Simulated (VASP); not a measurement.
# BP (P6_3mc) in VASP: notebook, part 2 of 2

VASP 6.6.1.

## Step 4: Relaxation of cell and atoms, PBEsol

This run uses another cell than the first one, of 11.64 Å³/atom, 1.009 times its volume.

The input, INCAR:

```
SYSTEM = BP
PREC = Accurate ; ENCUT = 600
EDIFF = 1E-6 ; ISMEAR = 0
SIGMA = 0.02 ; LREAL = .FALSE.
LASPH = .TRUE. ; NELM = 100
ALGO = Normal ; ISIF = 3
LWAVE = .FALSE. ; LCHARG = .FALSE.
GGA = PS ; IBRION = 2
NSW = 100 ; EDIFFG = -0.005
```

The input, KPOINTS:

```
Automatic mesh
0
G
  12 12 6
  0 0 0
```

The input, POSCAR:

```
BP
1.0
    3.1883156361      0.0000000000      0.0000000000
   -1.5941578181      2.7611623362      0.0000000000
    0.0000000000      0.0000000000      5.2900735300
B P
2 2
Direct
    0.6666666700      0.3333333300      0.5004073400
    0.3333333300      0.6666666700      0.0004073400
    0.6666666700      0.3333333300      0.8745926600
    0.3333333300      0.6666666700      0.3745926600
```

Potentials or basis: VASP PAW PBE potentials, release 64 (B, P).

Command:

```bash
$ cat potpaw_PBE.64/B/POTCAR potpaw_PBE.64/P/POTCAR > POTCAR
$ mpirun -np 1 vasp_std > vasp.out
```

OUTCAR:

```text
SYSTEM = BP
   PREC = Accurate
   ENCUT = 600
   EDIFF = 1E-6
   ISMEAR = 0
   LREAL = .FALSE.
   LASPH = .TRUE.
   NELM = 100
   ISIF = 3
   GGA = PS
   IBRION = 2
   NSW = 100
   EDIFFG = -0.005

 ion  position               nearest neighbor table
   1  0.667  0.333  0.500-   4 1.96   4 1.96   4 1.96   3 1.98
   2  0.333  0.667  0.000-   3 1.96   3 1.96   3 1.96   4 1.98
   3  0.667  0.333  0.875-   2 1.96   2 1.96   2 1.96   1 1.98
   4  0.333  0.667  0.375-   1 1.96   1 1.96   1 1.96   2 1.98

  LATTYP: Found a hexagonal cell.
 ALAT       =     3.1883156361
 C/A-ratio  =     1.6592063440

  Lattice vectors:

 A1 = (   3.1883156361,   0.0000000000,   0.0000000000)
 A2 = (  -1.5941578181,   2.7611623362,   0.0000000000)
 A3 = (   0.0000000000,   0.0000000000,   5.2900735300)

Analysis of symmetry for initial positions (statically):
=====================================================================
 Subroutine PRICEL returns:
 Original cell was already a primitive cell.

 Routine SETGRP: Setting up the symmetry group for a
 hexagonal supercell.

 Subroutine GETGRP returns: Found 12 space group operations
 (whereof  6 operations were pure point group operations)
 out of a pool of 24 trial point group operations.

The static configuration has the point symmetry C_3v.
 The point group associated with its full space group is C_6v.

Analysis of symmetry for dynamics (positions and initial velocities):
=====================================================================
 Subroutine PRICEL returns:
 Original cell was already a primitive cell.

 Routine SETGRP: Setting up the symmetry group for a
 hexagonal supercell.

 Subroutine GETGRP returns: Found 12 space group operations
 (whereof  6 operations were pure point group operations)
 out of a pool of 24 trial point group operations.

The dynamic configuration has the point symmetry C_3v.
 The point group associated with its full space group is C_6v.

 Subroutine INISYM returns: Found 12 space group operations
 (whereof  6 operations are pure point group operations),
 and found     1 'primitive' translations

----------------------------------------------------------------------------------------

                                     Primitive cell

  volume of cell :      46.5709

  direct lattice vectors                    reciprocal lattice vectors
     3.188315636  0.000000000  0.000000000     0.313645233  0.181083160  0.000000000
    -1.594157818  2.761162336  0.000000000     0.000000000  0.362166319  0.000000000
     0.000000000  0.000000000  5.290073530     0.000000000  0.000000000  0.189033289

  length of vectors
     3.188315636  3.188315636  5.290073530     0.362166319  0.362166319  0.189033289

  position of ions in fractional coordinates (direct lattice)
     0.666666670  0.333333330  0.500407340
     0.333333330  0.666666670  0.000407340
     0.666666670  0.333333330  0.874592660
     0.333333330  0.666666670  0.374592660

  ion indices of the primitive-cell ions
   primitive index   ion index
                 1           1
                 2           2
                 3           3
                 4           4

----------------------------------------------------------------------------------------
[... 59 lines left out ...]
   NGXF,Y,Z  is equivalent  to a cutoff of  29.20, 29.20, 26.40 a.u.
 SYSTEM =  BP
   PREC   = accura    normal or accurate (medium, high low for compatibility)
   ISTART =      0    job   : 0-new  1-cont  2-samecut
   ICHARG =      2    charge: 1-file 2-atom 10-const
   ISPIN  =      1    spin polarized calculation?
   LNONCOLLINEAR =      F non collinear calculations
   LSORBIT =      F    spin-orbit coupling
   LASPH  =      T    aspherical Exc in radial PAW
   ENCUT  =  600.0 eV  44.10 Ry    6.64 a.u.   6.37  6.37 10.57*2*pi/ulx,y,z
   NELM   =    100;   NELMIN=  2; NELMDL= -5     # of ELM steps
   EDIFF  = 0.1E-05   stopping-criterion for ELM
   LREAL  =      F    real-space projection
   EDIFFG = -.5E-02   stopping-criterion for IOM
   NSW    =    100    number of steps for IOM
   IBRION =      2    ionic relax: 0-MD 1-quasi-New 2-CG
   NFREE  =      1    steps in history (QN), initial steepest desc. (CG)
   ISIF   =      3    stress and relaxation
   ISYM   =      2    0-nonsym 1-usesym 2-fastsym
   POTIM  = 0.5000    time-step for ionic-motion
   TEBEG  =    0.0;   TEEND  =   0.0 temperature during run
   PSTRESS=    0.0 pullay stress
   NELECT =      16.0000    total number of electrons
   NUPDOWN=      -1.0000    fix difference up-down
   EMIN   =  10.00;   EMAX   =-10.00  energy-range for DOS
   EFERMI =   0.00;   METHOD = LEGACY
   ISMEAR =     0;   SIGMA  =   0.02  broadening in eV -4-tet -1-fermi 0-gaus
   EFERMI_NEDOS =   21; number of points for ismear=-14 and -15
   IALGO  =     38    algorithm
   IMIX   =      4    mixing-type and parameters
     AMIX     =   0.40;   BMIX     =  1.00
     AMIX_MAG =   1.60;   BMIX_MAG =  1.00
  volume/ion in A,a.u.               =      11.64        78.57
  Fermi-wavevector in a.u.,A,eV,Ry     =   1.146594  2.166749 17.887292  1.314679
  Thomas-Fermi vector in A             =   2.283278
   LORBIT       =      0    0 simple, 1 ext, 2 COOP (PROOUT), +10 PAW based schemes
   GGA     = PS    functional components
   LHFCALC =     F    Hartree Fock is set to
   AEXX    =    0.0000 exact exchange contribution
   IVDW    =     0    specifies the selected vdW correction
   LEPSILON=     F    determine dielectric tensor
   LRPA    =     F    only Hartree local field effects (RPA)
 conjugate gradient relaxation of ions
 non-spin polarized calculation
 Gauss-broadening in eV      SIGMA  =   0.02
  energy-cutoff  :      600.00
  volume of cell :       46.57
 maximum number of plane-waves:      1575
 NGX is ok and might be reduce to    28
   NGX = 13   NGY = 13   NGZ = 21

--------------------------------------- Ionic step        1  -------------------------------------------

 number of electron      16.0000001 magnetization

 Free energy of the ion-electron system (eV)
  ---------------------------------------------------
  ext. energy  EPLUGINS =         0.00000000
  ---------------------------------------------------
  free energy    TOTEN  =       -27.31221758 eV

  energy without entropy =      -27.31221758  energy(sigma->0) =      -27.31221758

------------------------ aborting loop because EDIFF is reached ----------------------------------------

  FORCE on cell =-STRESS in cart. coord.  units (eV):
  Direction    XX          YY          ZZ          XY          YZ          ZX
  --------------------------------------------------------------------------------------
  -------------------------------------------------------------------------------------
  Total       -0.3742969     -0.3742969     -0.4157908      0.0000000      0.0000000      0.0000000
  in kB      -12.8769155    -12.8769155    -14.3044290      0.0000000      0.0000000      0.0000000
  external PRESSURE =     -13.3527533 kB  Pullay stress =       0.0000000 kB
[... 63 lines left out ...]
--------------------------------------- Ionic step        3  -------------------------------------------

 number of electron      16.0000001 magnetization

 Free energy of the ion-electron system (eV)
  ---------------------------------------------------
  ext. energy  EPLUGINS =         0.00000000
  ---------------------------------------------------
  free energy    TOTEN  =       -27.31376659 eV

  energy without entropy =      -27.31376659  energy(sigma->0) =      -27.31376659

 E-fermi :   7.9391     XC(G=0): -11.0892

 val. band max:        7.8545056249   @ k =   0.0000   0.0000   0.0000
 cond. band min:       8.6760540887   @ k =   0.3333   0.3333   0.0000
 fundamental gap:      0.8215484637
 Fermi energy:         7.9391024381

 k-point     1 :       0.0000    0.0000    0.0000
  band No.  band energies     occupation
      1      -8.0746      2.00000
      2      -4.7786      2.00000
      3      -1.6579      2.00000
      4       5.7002      2.00000
      5       5.7002      2.00000
      6       7.3986      2.00000
      7       7.8545      2.00000
      8       7.8545      2.00000
      9      10.5387      0.00000
     10      10.5387      0.00000
     11      11.0126      0.00000
     12      11.0485      0.00000
[... 331 lines left out ...]
 k-point    24 :       0.3333    0.0000    0.1667
  band No.  band energies     occupation
      1      -6.1979      2.00000
      2      -3.7266      2.00000
      3      -0.3994      2.00000
      4       1.1654      2.00000
      5       2.2536      2.00000
      6       3.9344      2.00000
      7       5.2406      2.00000
      8       5.8907      2.00000
      9       9.3327      0.00000
     10      11.2409      0.00000
     11      11.7052      0.00000
     12      12.7779      0.00000

 [... further k-points ...]
[... 5 lines left out ...]
  --------------------------------------------------------------------------------------
  -------------------------------------------------------------------------------------
  Total       -0.0039451     -0.0039451      0.0068239      0.0000000      0.0000000      0.0000000
  in kB       -0.1368068     -0.1368068      0.2366384      0.0000000      0.0000000      0.0000000
  external PRESSURE =      -0.0123251 kB  Pullay stress =       0.0000000 kB
[... 19 lines left out ...]
  FREE ENERGIE OF THE ION-ELECTRON SYSTEM (eV)
  ---------------------------------------------------
  free  energy   TOTEN  =       -27.3137665885 eV

  energy  without entropy=      -27.3137665885  energy(sigma->0) =      -27.31376659

 reached required accuracy - stopping structural energy minimisation
```

OSZICAR:

```text
N       E                     dE             d eps       ncg     rms          rms(c)
DAV:   1     0.446226912099E+02    0.44623E+02   -0.78199E+03  1824   0.132E+03
DAV:   2    -0.258257276976E+02   -0.70448E+02   -0.65260E+02  2708   0.195E+02
DAV:   3    -0.287102778250E+02   -0.28846E+01   -0.28593E+01  2364   0.392E+01
[... 20 lines left out ...]
DAV:   2    -0.273139399080E+02    0.50092E-03   -0.77217E-04  2132   0.216E-01    0.101E-01
DAV:   3    -0.273137800061E+02    0.15990E-03   -0.43631E-04  1952   0.122E-01    0.307E-02
DAV:   4    -0.273137728169E+02    0.71893E-05   -0.16021E-05  2196   0.314E-02    0.224E-02
DAV:   5    -0.273137671621E+02    0.56547E-05   -0.59300E-06  1972   0.171E-02    0.963E-03
DAV:   6    -0.273137665885E+02    0.57366E-06   -0.53950E-07  1024   0.508E-03
   3 F= -.27313767E+02 E0= -.27313767E+02  d E =-.154901E-02
```

CONTCAR:

```text
BP
   1.00000000000000
     3.1801653703046768    0.0000000000001476    0.0000000000000000
    -1.5900826852020828    2.7541039989731648   -0.0000000000000000
     0.0000000000000000    0.0000000000000000    5.2750514229466683
  B               P
     2     2
Direct
     0.6666666699999979    0.3333333300000021    0.5004363978176792
     0.3333333300000021    0.6666666699999979    0.0004363978176792
     0.6666666699999979    0.3333333300000021    0.8745636021823208
     0.3333333300000021    0.6666666699999979    0.3745636021823208

  0.00000000E+00  0.00000000E+00  0.00000000E+00
  0.00000000E+00  0.00000000E+00  0.00000000E+00
  0.00000000E+00  0.00000000E+00  0.00000000E+00
  0.00000000E+00  0.00000000E+00  0.00000000E+00
```

Run time: 39 s. Hardware: 1 thread of Intel Xeon 6975P-C (Granite Rapids), shared host; peak memory 0.2 GiB.

What came out:

```yaml
Free_energy: -27.3138 eV
Relaxed_volume: 11.55 Å³/atom
Relaxed_cell: a = 3.180 Å, b = 3.180 Å, c = 5.275 Å, α = 90.00°, β = 90.00°, γ = 120.00°
Space_group_after_relaxing_to_0.05_Å: P6_3mc (No. 186)
Energy_gained_by_relaxing: 0.4 meV/atom
Ionic_steps: 3
Pressure_after_relaxing: 0.0 GPa
Band_gap_on_the_k_mesh: 0.82 eV, indirect (least direct gap 2.68 eV)
```

Forces in eV/Å, atoms in the order of the input:
```
B    0.000  0.000  0.002
B    0.000  0.000  0.002
P    0.000  0.000 -0.002
P    0.000  0.000 -0.002
```

Step by step:
| step | energy change (eV) | largest force (eV/Å) | pressure (GPa) | volume (Å³) |
| --- | --- | --- | --- | --- |
| 1 | 0.0000 | 0.0056 | -1.34 | 46.57 |
| 2 | -0.0006 | 0.0006 | 1.04 | 45.92 |
| 3 | -0.0015 | 0.0022 | 0.00 | 46.20 |

Final structure:
```cif
data_structure
_symmetry_space_group_name_H-M 'P 1'
_symmetry_Int_Tables_number 1
_cell_length_a 3.1802
_cell_length_b 3.1802
_cell_length_c 5.2751
_cell_angle_alpha 90.000
_cell_angle_beta 90.000
_cell_angle_gamma 120.000
_cell_volume 46.20
loop_
_atom_site_label
_atom_site_type_symbol
_atom_site_fract_x
_atom_site_fract_y
_atom_site_fract_z
_atom_site_occupancy
B1 B 0.66667 0.33333 0.50044 1
B2 B 0.33333 0.66667 0.00044 1
P1 P 0.66667 0.33333 0.87456 1
P2 P 0.33333 0.66667 0.37456 1
```

Levels at points of the mesh, in eV from the valence-band top:
```
           k point  band 5  band 6  band 7  band 8  band 9  band 10  band 11  band 12
(0.00, 0.00, 0.00)   -2.15   -0.46    0.00    0.00    2.68     2.68     3.16     3.19
(0.50, 0.00, 0.00)   -6.54   -4.43   -4.35   -2.10    1.04     3.66     4.40     4.64
(0.00, 0.00, 0.50)   -1.31   -1.31   -1.31   -1.31    3.67     3.67     4.11     4.11
(0.50, 0.00, 0.50)   -3.51   -3.51   -3.39   -3.39    2.07     2.07     2.59     2.59
```

Caveat: the PAW data sets were made with another functional, which shifts forces and pressure a little. A k mesh can miss the band edges.

## Step 5: Overview

```tsv
task	cell	cutoff (eV)	smearing	gap on the mesh (eV)	pressure (GPa)
single point	P6_3mc, 11.54 Å³/atom	520	gaussian 0.05 eV	0.81	0.1
single point	P6_3mc, 11.54 Å³/atom	520	gaussian 0.02 eV	0.81	0.1
relaxation of cell and atoms	relaxed	600	gaussian 0.02 eV	0.82	0.0
```

Alike in all rows: level PBEsol; potentials or basis VASP PAW PBE potentials, release 64 (B, P); no spin polarisation; k mesh 12 × 12 × 6.

Caveats: the PAW data sets were made with another functional, which shifts forces and pressure a little.

Absolute energies hang on the potentials; compare differences alone.
